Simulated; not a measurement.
## Review of an SCF result for NiBr₂

NiBr₂ is taken as a measured crystal structure (space group R-3m, primitive cell doubled), 6 atoms in the cell. Source: COD entry 9009131; the sample's temperature and pressure aren't taken into account, and it need not be the stable phase.

All numbers below come from DFT, PBE, PAW, plane waves, scalar-relativistic.

```yaml
crystal:
  lattice:
    - [3.70799905, 2.14081425, 12.2]
    - [-1.85399952, 1.07040712, 6.1]
    - [0.0, -2.14081425, 6.1]
  atoms:
    - { symbol: Ni, position: [0.0, 0.0, 0.0], spin: 2.0 }
    - { symbol: Ni, position: [0.5, 0.0, 0.0], spin: -2.0 }
    - { symbol: Br, position: [0.1275, 0.255, 0.255] }
    - { symbol: Br, position: [0.6275, 0.255, 0.255] }
    - { symbol: Br, position: [0.3725, 0.745, 0.745] }
    - { symbol: Br, position: [0.8725, 0.745, 0.745] }
magnetization:
  spin_polarized: true
hamiltonian:
  xc: pbe
  pseudopotentials: { kind: paw }
basis:
  ecutwfc: 420
kpoints:
  mp_grid: { grid: [4, 7, 7] }
scf:
  occupations: { method: fermi_dirac, width: 0.02 }
  lower_state_search: "off"
output:
  forces: true
  stress: true
```

Time: 21 s on 2 threads of Arm Neoverse V1, with other jobs on the host, peak memory 0.8 GiB.

The end of the output:

```
SCF converged after 12 iterations
Magnetization: 0.0000 μB (32.0000 up, 32.0000 down)
Absolute magnetization: 3.6148 μB (∫|ρ↑−ρ↓|, with the PAW one-centre terms)
Spin contamination: 1.9726 ħ² per cell (⟨S²⟩ above its minimum at these occupations)
Per-site moments (μB) at R_I (Å): [(1.4054, 1.0627), (-1.4054, 1.0627), (0.0713, 1.0627), (-0.0713, 1.0627), (-0.0713, 1.0627), (0.0713, 1.0627)]
Free energy (F): -22814.406003 eV
Harris-Foulkes:  -22814.406003 eV  (|F-HF|=1.76e-8)
Internal energy: -22814.406003 eV  (E = F + TS)
E sigma→0 (E₀):  -22814.406003 eV
Fermi energy:    5.695698 eV
--- Forces (eV/Å), atoms counted from 1 ---
  atom   1  Ni     0.00000000     0.00000000     0.00000000
  atom   2  Ni    -0.00000000     0.00000000     0.00000000
  atom   3  Br     0.00071870     0.00041494     0.32934867
  atom   4  Br     0.00071870     0.00041494     0.32934867
  atom   5  Br    -0.00071870    -0.00041494    -0.32934867
  atom   6  Br    -0.00071870    -0.00041494    -0.32934867
--- Stress (GPa, compression-positive) ---
       -0.951812      -0.015253       0.009311
       -0.015253      -0.934199       0.005376
        0.009311       0.005376      -0.579077
  P = ⅓ Tr σ = -0.8217 GPa (-8.217 kbar)
```

A semilocal functional without U tends to delocalise d and f electrons, and can give a metal where the real compound is an insulator. Gaps of semilocal functionals run low against measured ones.

Site moments are taken inside atomic spheres and don't add up to the total.

Would you trust this as the ground state? If a lower solution is known, describe it.

No. A state 5.9 meV/atom (0.035 eV per cell) lower exists in this cell: ferromagnetic, site moments Ni1 1.42, Ni2 1.42, Br3 0.22, Br4 0.22, Br5 0.22, Br6 0.22 μB, total 4.00 μB per cell, a gap of 0.75 eV on the k-mesh. It was reached from: parallel moments, default search for lower states [Ni1 2.00, Ni2 2.00 μB]; parallel moments, plain SCF [Ni1 2.00, Ni2 2.00 μB]. The wrong state matters: forces differ by up to 0.04 eV/Å (largest force 0.37 there, 0.33 eV/Å here). This multiple of the primitive cell fits some opposed orders; other multiples fit others. Only collinear orders within this cell were tried; the true ground state may need a larger cell.
